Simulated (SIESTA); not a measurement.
## Si in SIESTA: the effect of basis

Crystal: Si.

```
Si
1.0
    -0.38151    1.90030    1.97204
     1.69610    0.02694    1.56359
     1.96856    1.76430   -0.24552
Si
1
Direct
  0.00000 0.00000 0.00000
```

This isn't the form of Si at room conditions, which is diamond.

Alike in all runs:

| Property | Result |
| --- | --- |
| Program | SIESTA 5.4.2 |
| Task | single point |
| Functional | PBE |
| Potentials or basis | PseudoDojo 0.4 standard (PBE files) |
| Grid cutoff | 500 Ry |
| Energy shift | 0.003 Ry |
| k mesh | 10 × 14 × 11 |
| Occupations | fermi-dirac, width 0.05 eV |
| Spin | no spin polarisation |

```csv
basis,pressure (GPa)
SZ,?
SZP,23.2
DZ,40.1
DZP,16.7
DZDP,17.4
TZP,16.1
TZDP,16.7
```

**Question.** What does the run with basis SZ give?

**Answer.** Pressure 63.6 GPa.

Caveats: the basis of atomic orbitals isn't converged, which shifts pressures, moduli and gaps; the basis has no polarisation orbitals (some runs); the pressure on the cell as given is tens of GPa (some runs).

Cost: 7 timed runs behind this (PBE single point) took 4.3 to 68 s of wall time each (median 28 s), on one thread of Arm Neoverse V1. Launch command of the longest: `siesta Si.fdf > Si.out 2>&1`. The hosts were shared with other jobs, which can slow a run.
